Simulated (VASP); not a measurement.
A run of VASP 6.6.1:

Contents of INCAR:

```
SYSTEM = SrTe
PREC     = Accurate       ! precision mode
ENCUT    = 520            ! plane-wave cutoff, eV
EDIFF    = 1E-6           ! SCF threshold, eV
ISMEAR   = 0              ! smearing method
SIGMA    = 0.03           ! smearing width, eV
LREAL    = .False.        ! projectors in reciprocal space
LASPH    = .True.         ! aspherical terms in the spheres
NELM     = 100            ! most SCF steps
ALGO     = Normal         ! electronic algorithm
ISIF     = 2              ! what is computed and relaxed
LWAVE    = .False.        ! write WAVECAR
LCHARG   = .False.        ! write CHGCAR
GGA      = PS             ! functional
NBANDS   = 15             ! bands
```

The input KPOINTS:

```
regular mesh
0
Gamma
  8 8 8
  0 0 0
```

Contents of POSCAR:

```
SrTe
1.0
    4.2105534800      0.0000000000      0.0000000000
    0.0000000000      4.2105534800      0.0000000000
    0.0000000000      0.0000000000      4.0879160000
Sr Te
1 1
Direct
    0.0000000000      0.0000000000      0.0000000000
    0.5000000000      0.5000000000      0.5000000000
```

Potentials or basis: VASP PAW PBE potentials, release 64 (Sr_sv, Te).

Launch:

```sh
$ cat potpaw_PBE.64/Sr_sv/POTCAR potpaw_PBE.64/Te/POTCAR > POTCAR
$ mpirun -np 1 vasp_std > vasp.out
```

Hardware: 1 thread of Intel(R) Xeon(R) Platinum 8488C (Sapphire Rapids), with other jobs on the host.

**Question.** How long does it take, and how much memory?

**Answer.** Wall time 26 s on 1 thread of Intel(R) Xeon(R) Platinum 8488C (Sapphire Rapids), with other jobs on the host, peak memory 0.23 GiB. Counts: scf iterations 13, k points 75.
